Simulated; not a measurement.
**Relativity in MgSc**

```
CELL_PARAMETERS angstrom
3.59645 0.00000 0.00000
0.00000 3.59645 0.00000
0.00000 0.00000 3.59645
ATOMIC_POSITIONS crystal
Mg 0.00000 0.00000 0.00000
Sc 0.50000 0.50000 0.50000
```

Atom numbers follow the list: Mg1, Sc2.

The cell is the one relaxed in the Materials Project (mp-1174), not relaxed further here; entries there can be hypothetical.

Spin polarisation is left out, and whether a magnetic state lies lower isn't shown here.

One fixed cell is solved with r²SCAN by full-potential LAPW under different relativistic treatments. Pressure is positive in compression.

Numerical set-up: a Γ-centred 11×11×11 k mesh, Fermi–Dirac smearing of 0.03 eV, basis error target 1 meV/atom, no spin polarisation.

Order the settings by the pressure that they give at this fixed cell, lowest first.
A. scalar-relativistic
B. non-relativistic

A (0.06 GPa), B (0.17 GPa).

```tsv
setting	P (GPa)	lowest level at Γ above −25 eV, from the valence-band top or, without a gap, the Fermi level (eV)
scalar-relativistic	0.06	-6.36
non-relativistic	0.17	-6.29
```

Time and hardware: of two timed runs behind this (inputs of 2 atoms), the shorter needed 6.8 s of wall time and the longer 13 s, on one thread (processor not recorded). Launch command: `dft run input.yaml --threads 1 --pin off --max-ram 2048MiB --backend cpu --events-out ev --progress --plain --runs-dir out`. The program was a development build.
